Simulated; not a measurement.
**RbSn2Br5: a run for the field gradients**

```yaml
crystal:
  lattice:
    - [-8.00524532, 8.00524532, 14.26332536]
    - [8.00524532, -8.00524532, 14.26332536]
    - [8.00524532, 8.00524532, -14.26332536]
  atoms:
    - { symbol: Rb, position: [0.25, 0.25, 0.0] }
    - { symbol: Rb, position: [0.75, 0.75, 0.0] }
    - { symbol: Sn, position: [0.18149991, 0.31850009, 0.5] }
    - { symbol: Sn, position: [0.31850009, 0.81850009, 0.13700018] }
    - { symbol: Sn, position: [0.81850009, 0.68149991, 0.5] }
    - { symbol: Sn, position: [0.68149991, 0.18149991, 0.86299982] }
    - { symbol: Br, position: [0.46969437, 0.29587023, 0.5] }
    - { symbol: Br, position: [0.29587023, 0.79587023, 0.82617586] }
    - { symbol: Br, position: [0.53030563, 0.70412977, 0.5] }
    - { symbol: Br, position: [0.79587023, 0.96969437, 0.5] }
    - { symbol: Br, position: [0.96969437, 0.46969437, 0.17382414] }
    - { symbol: Br, position: [0.70412977, 0.20412977, 0.17382414] }
    - { symbol: Br, position: [0.20412977, 0.03030563, 0.5] }
    - { symbol: Br, position: [0.0, 0.0, 0.0] }
    - { symbol: Br, position: [0.03030563, 0.53030563, 0.82617586] }
    - { symbol: Br, position: [0.5, 0.5, 0.0] }
kpoints:
  mp_grid: { grid: [5, 5, 5] }
scf:
  occupations: { method: fermi_dirac, width: 0.02 }
  max_iter: 80
hamiltonian:
  xc: pbe
  pseudopotentials: { kind: paw }
output:
  forces: true
  stress: true
  populations: true
  efg:
    quadrupole_moments_barn: { Rb: 0.1335, Sn: -0.132, Br: 0.2579 }
    contact_densities: true
```

The quadrupole moment typed for Sn is that of the 23.9 keV Mössbauer state of ¹¹⁹Sn; the ground state has I = 1/2 and no quadrupole moment.

```sh
dft run input.yaml --threads 1 --pin off --max-ram 2560MiB --backend cpu --events-out ev --progress --plain --runs-dir out
```

(1) What happens when this input is run?

Answers

(1) It stops for lack of memory under the cap. The input holds a lattice typed in bohr. The program says:

```
Error: memory limit exceeded: the `cold-start seed` phase needs 2.88 GiB against the run's memory maximum of 2.50 GiB; largest carriers: wavefunctions 1.69 GiB, ion tables 0.58 GiB, unmodelled-tail allowance 0.28 GiB, plane-wave basis 0.14 GiB, trial-orbital tables 0.12 GiB …
```

Against a sound input the change was `crystal.lattice`: [[-4.2361934436, 4.2361934436, 7.5478268299], [4.2361934436, -4.2361934436, 7.5478268299], [4.2361934436, 4.2361934436, -7.5478268299]] → [[-8.00524532, 8.00524532, 14.26332536], [8.00524532, -8.00524532, 14.26332536], [8.00524532, 8.00524532, -14.26332536]]; `scf.max_iter`: not typed → 80.

With the sound settings the run converges and gives V_zz (10²¹ V/m²) Rb 0.35 (η 0.00), Sn 14.23 (η 0.52), Br7 18.95 (η 0.07), Br14 -21.7 (η 0.00); a site carries the number of its first atom in the input. Without spin–orbit coupling (the program notes it for Rb and Sn) the gradients can shift by some per cent, and by up to a factor of two, as the program warns.
